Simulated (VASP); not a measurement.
# Self-consistent run: which plane-wave cutoff (eV) is enough?

VASP 6.6.1, self-consistent run. Wanted: levels at the zone centre within 0.003 eV.

For each material the setting was tightened step by step while the others stayed fixed. A value counts as enough if it and every tighter one keep the quantity within half of the tolerance of the tightest run.

| Material | Functional | Plane-wave cutoff (eV) |
|---|---|---|
| BaTe (Fm-3m) | MS2 | 240 |
| SnTe (F-43m) | PBE | 240 |
| P (Cmce) | vdW-DF-cx | 260 |
| MoTe₂ (P6_3/mmc) | r2SCAN+rVV10 | 280 |
| CdS (P6_3mc) | r2SCAN | 480 |
| BN (sheet) | PBE | 520 |
| NaH (Fm-3m) | revPBE | 550 |
| SrO (Fm-3m) | LDA | 700 |

Time and hardware: 8 timed runs behind this needed 4.7 min to 2.7 h of wall time each (median 19 min), on 1 to 2 MPI ranks of various AMD EPYC and Intel Xeon processors. Shared hosts.
